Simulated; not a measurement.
## BiSbPd$_{2}$: what symmetry allows forces and stress to be

```xyz
4
Lattice="4.2295 0.0074 0.0000 -2.1083 3.6462 0.0000 0.0000 0.0000 5.8212" Properties=species:S:1:pos:R:3 pbc="T T T"
Sb    2.1091    1.1913    0.0000
Bi   -0.0053   -0.0210    2.9106
Pd    0.0108    2.4582    4.4260
Pd    0.0108    2.4582    1.3952
```

Computed with DFT PBE, scalar-relativistic, plane waves, PAW.

Settings: cutoff 420 eV, Γ-centred mesh 10×10×6 on the computed 4-atom cell, Gaussian smearing of 0.10 eV; no spin polarisation.

This distorted cell has space group Pm, with 2 operations.

**Question.** Without a calculation: in which directions can each atom feel a force?

**Answer.** A force must be left unchanged by every operation that keeps its atom in place, so it lies in the space that those operations leave fixed. Atoms that the group maps onto each other feel forces of one size.
```tsv
atom	site symmetry	operations at the site	equivalent to atom	allowed force (Cartesian)
Sb1	m	2	1	in the plane normal to (0.00, 0.00, 1.00)
Bi2	m	2	2	in the plane normal to (0.00, 0.00, 1.00)
Pd3	1	1	3	any direction
Pd4	1	1	3	any direction
```

That leaves 7 independent force components of 12, tied by 2 conditions that the forces sum to zero, so 5 remain. A relaxation in this cell that keeps the symmetry moves the atoms in these directions alone.

**Question.** And the stress tensor?

**Answer.** It must be invariant under the point group, which leaves 4 independent components: yz, xz vanish.

**Question.** Do the computed values obey this?

**Answer.** Yes. Forces (eV/Å):
```
Sb1  0.067  0.266  0.000
Bi2  0.036  0.170  0.000
Pd3 -0.052 -0.218 -0.163
Pd4 -0.052 -0.218  0.163
```

Stress (GPa, compression positive, xx yy zz yz xz xy): -0.96 -0.66 -1.12 0.00 0.00 -0.10. The program imposes the same operations on density, forces and stress, so this confirms the analysis and is no independent test of the calculation.

Spin–orbit coupling is left out, which can shift energies with elements as heavy as these.

The PBE single point behind this (4 atoms in its input) took 59 s (wall time) on one thread (processor not recorded). The program was a development build.
